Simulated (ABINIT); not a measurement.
Runs of ABINIT 10.8.3 (patched build) on GaP. The structure is cubic, space group F-43m (No. 216). Conventional cell: a = 5.451 Å, b = 5.451 Å, c = 5.451 Å, α = 90.00°, β = 90.00°, γ = 90.00°. Ga (site symmetry -43m) has 4 P at 2.36 Å as nearest neighbours. P (site symmetry -43m) has 4 Ga at 2.36 Å as nearest neighbours. 

```tsv
task	level	potentials or basis	spin	cell	k mesh	cutoff (eV)	smearing	most SCF steps	thinning of the exchange mesh (fockdownsampling)	dielectric constant that sets the share	cell freedom (optcell)	optimiser (ionmov)	gap on the mesh (eV)	pressure (GPa)
single point	PBE-EpsX	SPMS NC PBE v1.0	off	as given	6 × 6 × 6	816	fixed	60	2 × 2 × 2	11.0709	-	-	(a)	-
relaxation of cell and atoms	PBE	PseudoDojo NC FR PBE v0.4 standard	SOC, no magnetisation	relaxed	6 × 6 × 6	1088	fermi-dirac 0.05 eV	-	-	-	2	2	1.53	0.0
single point	PBE	PseudoDojo NC FR PBE v0.4 standard	SOC, no magnetisation	cell relaxed	6 × 6 × 6	1088	fermi-dirac 0.05 eV	-	-	-	-	-	1.53	0.0
dielectric tensor	PBE	PseudoDojo NC SR PBE v0.4.1 standard	off	as given	4 × 4 × 4, with 4 shifts	1088	fixed	-	-	-	-	-	-	2.6
single point	PBE	PseudoDojo NC SR PBE v0.4.1 standard	off	as given	6 × 6 × 6	1088	fermi-dirac 0.05 eV	-	-	-	-	-	1.65	2.6
```

Problem. Estimate the missing entries.

Solution. (a) 2.19.

Caveats: exact exchange is summed on a coarse mesh, which widens gaps by tenths of an eV (some runs); the potentials were made for another functional, which shifts forces and pressure (some runs).

A k mesh can miss the band edges, and rows without SOC leave out spin-orbit coupling on Ga.

Cost: 5 timed runs behind this (inputs of 2 atoms) took 9.8 s to 14 min of wall time each (median 3.5 min), on 1 to 4 threads or MPI ranks of Arm Neoverse V1 or Intel Xeon Platinum 8375C (Ice Lake). Of these: PBE single point, 9.8 s on 4 MPI ranks; PBE cell relaxation with spin-orbit coupling, 14 min on one thread. Launch command of the longest: `abinit run.abi > log 2>&1`. The times give a sense of scale, and aren't a controlled comparison. The hosts were shared, so the times are rough.
